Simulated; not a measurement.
# B2W (P6/mmm): single point with PBEsol

Aim: the single point of B2W with PBEsol.

All numbers are computed with an electronic-structure code; they aren't measurements. Logs are shortened: lines on timing, memory, paths and dates and some standing lists are left out, and cuts for length are marked.

## Step 1: Starting point

The structure is hexagonal, space group P6/mmm (No. 191). The conventional cell has a = 3.020 Å, b = 3.020 Å, c = 3.050 Å, α = 90.00°, β = 90.00°, γ = 120.00°. Around W (site symmetry 6/mmm) lie 12 B at 2.32 Å. B (site symmetry -6m2) has 3 B at 1.74 Å as nearest neighbours.

## Step 2: Single point, PBEsol

Contents of input.yaml:

```yaml
crystal:
  lattice:
    - [3.02, 0.0, 0.0]
    - [-1.51, 2.6153967194, 0.0]
    - [0.0, 0.0, 3.05]
  atoms:
    - { symbol: W, position: [0.0, 0.0, 0.0] }
    - { symbol: B, position: [0.6666666667, 0.3333333333, 0.5] }
    - { symbol: B, position: [0.3333333333, 0.6666666667, 0.5] }
kpoints:
  mp_grid: { grid: [6, 6, 5] }
scf:
  occupations: { method: fermi_dirac, width: 0.03 }
hamiltonian:
  xc: pbesol
  pseudopotentials: { kind: all_electron, lapw: { basis_error: 0.002 } }
output:
  forces: true
  stress: true
  eigenvalues: true
```

Potentials or basis: all-electron LAPW, scalar-relativistic.

Command:

```sh
$ dft run input.yaml --threads 2 --pin off --max-ram 8192MiB --backend cpu --events-out ev --progress --plain --runs-dir out
```

The program printed:

```text
Warning: RAYON_NUM_THREADS=2 ignored (pool sized by the plan → 2); use --threads N
LAPW: plane waves up to 8.650 Å⁻¹, error target 2.0e-3 eV per atom; small_component_spin mean_spin; B in spheres of 0.872 Å, 5 of its electrons in bands, Dirac shells []; W in spheres of 1.334 Å, 44 of its electrons in bands, Dirac shells [] (how accurate: hamiltonian.pseudopotentials.lapw.basis_error, Limitations)
Engine: dft, aarch64-unknown-linux-gnu
Pseudopotentials: kind: all_electron
Pseudopotential: W, LAPW, valence charge 44, lapw/all_electron/scalar/gaussian/W, Koelling and Harmon's equation, gaussian nucleus
Pseudopotential: B, LAPW, valence charge 5, lapw/all_electron/scalar/gaussian/B, Koelling and Harmon's equation, gaussian nucleus
Functional definition: PBEsol
  exchange = pbesol_x
  correlation = pbesol_c
Crystal: 3 atoms, lattice volume = 24.090 Å³
Basis set: ecut = 285.0897421649069 eV, 255 PW (Γ), exchange–correlation at level 2
Bands: 33, of which v1, the nominal top of the filled ones, is band 27 counted from 1 (26 counted from 0)
Symmetry: 24 space group operations
Space group: P6/mmm (ITA 191), of the structure as read, at distance tolerance 2.9e-5 Å
k-points: 21 of 180
Non-local potential: W, projectors of the file, none
Non-local potential: B, projectors of the file, none
Initial density: superposition of atomic densities (chi_scale 0.1, normalization cell, long waves kept (reshape's long-wave potential 0.00 eV rms))
Initial wavefunctions: plane waves of lowest kinetic energy (no species holds an atomic orbital)
Functional: x = pbesol(κ = 0.804, μ = 0.12345679012345678), c = pbesol(β = 0.046)
iter 1 solved again at ethr=7.49e-3 eV; its pass at ethr=1.00e-1 eV (dr2=4.04e0 eV) is discarded
SCF iter   1: F=—  HF=-440421.726884 eV  |F-HF|=—  |Δ(HF+E_count)|=         —  Δρ=1.01e-1  dr2=4.04e0  ethr=7.49e-3  ⟨swp⟩=2.0  Hψ=4408  notcnv=0
preconditioner: auto → none  [insulator: Δε(μ)=0.215 eV  Ē_g=26.632 eV  σ=0.030 eV  W_gap=0.92  n_scr=8 (ndim 8)  ℏωp=42.8 eV  f_vac=0.000  D(μ)=0.41/eV (n_scr^D=0)  ε∞_Penn≈3.6]
SCF iter   2: F=—  HF=-440420.678588 eV  |F-HF|=—  |Δ(HF+E_count)|=    1.05e0  Δρ=5.63e-2  dr2=1.22e0  ethr=7.49e-3  ⟨swp⟩=3.0  Hψ=2118  notcnv=0
iter 3 solved again at ethr=5.63e-5 eV; its pass at ethr=2.26e-3 eV (dr2=3.04e-2 eV) is discarded
SCF iter   3: F=—  HF=-440420.086763 eV  |F-HF|=—  |Δ(HF+E_count)|=   5.92e-1  Δρ=1.07e-2  dr2=3.04e-2  ethr=5.63e-5  ⟨swp⟩=2.0  Hψ=3633  notcnv=0
SCF iter   4: F=—  HF=-440420.076233 eV  |F-HF|=—  |Δ(HF+E_count)|=   1.05e-2  Δρ=2.97e-3  dr2=8.37e-4  ethr=5.63e-5  ⟨swp⟩=3.0  Hψ=2118  notcnv=0
SCF iter   5: F=—  HF=-440420.075824 eV  |F-HF|=—  |Δ(HF+E_count)|=   4.09e-4  Δρ=6.17e-4  dr2=1.04e-4  ethr=1.55e-6  ⟨swp⟩=2.2  Hψ=1964  notcnv=0
SCF iter   6: F=—  HF=-440420.075789 eV  |F-HF|=—  |Δ(HF+E_count)|=   3.50e-5  Δρ=1.28e-4  dr2=2.92e-6  ethr=1.92e-7  ⟨swp⟩=3.0  Hψ=1989  notcnv=0
SCF iter   7: F=-440420.075790 eV  HF=-440420.075790 eV  |F-HF|=1.16e-7  |Δ(HF+E_count)|=   4.83e-7  Δρ=1.67e-5  dr2=9.77e-8  ethr=5.41e-9  ⟨swp⟩=3.0  Hψ=2044  notcnv=0
SCF 1 converged in 7 iterations: F = -440420.075790 eV  dr2 = 9.77e-8
SCF converged after 7 iterations
Free energy (F): -440420.075790 eV
Harris-Foulkes:  -440420.075790 eV  (|F-HF|=1.16e-7)
Internal energy: -440420.074069 eV  (E = F + TS)
E sigma→0 (E₀):  -440420.074930 eV
Entropy (-TS):   -0.001721 eV (-0.574 meV/atom)
Fermi energy:    27.056863 eV
--- Per-component energies (eV) ---
  E_band       = -4954.889523
  E_kinetic    = 493046.906663
  E_xc         = -8925.393931
  E_electrostatic = -924541.586802  (all electrons and nuclei)
  E_smearing   = -0.001721  (= −TS)
  E_closure    = 0.000000  (closes the sum)
  E_atoms      = -440393.422560  (free atoms, spherical and without spin; not in F)
  Σ components = -440420.075790   (vs F -440420.075790, Δ=0.00e0)
  Basis errors (estimates in eV, not in F): energy 7.7e-4 per atom: plane waves 6.9e-4 (3.6e-4 summed), levels above the bands 4.6e-104, relativity 3.1e-8, radial functions 8.2e-5, core shells 6.1e-8; eigenvalues (radial functions only) 5.0e-6; not estimated: angular momenta, meshes, grids; target (lapw.basis_error) 2.0e-3; muffin-tin radii B 0.872 Å, W 1.334 Å
--- Forces (eV/Å), atoms counted from 1 ---
  atom   1  W      0.00000000    -0.00000000     0.00000000
  atom   2  B     -0.00000000     0.00000000     0.00000000
  atom   3  B      0.00000000    -0.00000000    -0.00000000
  max |Σ_I F_I| component: 2.78e-17 eV/Å
--- Stress (GPa, compression-positive) ---
       24.995640      -0.000000      -0.000000
       -0.000000      24.995640      -0.000000
       -0.000000      -0.000000      36.839879
  P = ⅓ Tr σ = 28.9437 GPa (289.437 kbar)
--- Band table (eV; the first three rows and the last of 21) ---
  k-point 0: bands = ["-391.3412", "-391.3037", "-391.3037", "-206.6217", "-206.6114", "-206.6114", "-206.5822", "-206.5822", "-146.2156", "-146.1973", "-47.8288", "-12.2385", "-11.9231", "-11.9231", "-2.0035", "-1.9985", "-1.9985", "-1.9842", "-1.9842", "-1.9635", "-1.9319", "10.5040", "20.9794", "20.9794", "21.0281", "23.5487", "27.6177", "27.6177", "30.6439", "30.6439", "30.7272", "30.7272", "31.0120"]
  k-point 1: bands = ["-391.3412", "-391.3037", "-391.3037", "-206.6217", "-206.6114", "-206.6114", "-206.5822", "-206.5822", "-146.2156", "-146.1973", "-47.8229", "-12.3924", "-11.9091", "-11.9091", "-2.0086", "-1.9951", "-1.9951", "-1.9858", "-1.9858", "-1.9635", "-1.9319", "11.3131", "19.4336", "21.5498", "21.5498", "24.8148", "25.4409", "25.4409", "28.9164", "28.9164", "30.8606", "34.1374", "34.1374"]
  k-point 2: bands = ["-391.3412", "-391.3037", "-391.3037", "-206.6217", "-206.6114", "-206.6114", "-206.5822", "-206.5822", "-146.2156", "-146.1973", "-47.8131", "-12.6332", "-11.8864", "-11.8864", "-2.0163", "-1.9896", "-1.9896", "-1.9885", "-1.9885", "-1.9635", "-1.9318", "13.3167", "16.6438", "23.2197", "23.2197", "23.7425", "23.7425", "25.8549", "25.8549", "27.3755", "30.6313", "35.0363", "38.8930"]
  k-point 20: bands = ["-391.3412", "-391.3037", "-391.3037", "-206.6217", "-206.6114", "-206.6114", "-206.5822", "-206.5822", "-146.2064", "-146.2064", "-47.7720", "-12.4941", "-12.2955", "-12.2955", "-2.0061", "-1.9974", "-1.9974", "-1.9830", "-1.9830", "-1.9567", "-1.9422", "15.4841", "15.4841", "19.4141", "21.1183", "21.1183", "28.7012", "31.3190", "31.3534", "31.3534", "32.6967", "32.6967", "37.0435"]
```

Run time: 5.3 s. Hardware: 2 threads of Arm Neoverse N1, shared host; peak memory 0.26 GiB.

What came out:

* Free energy: -440420.0758 eV
* Pressure: 28.9 GPa
* Band gap on the k mesh: none (metal or under the smearing width)

Caveat: the k mesh is coarse (spacing up to 0.41 Å⁻¹), so the values aren't converged; the k mesh is thin for a metal, which can move the energy by tens of meV per atom; the pressure on the cell as given is tens of GPa.
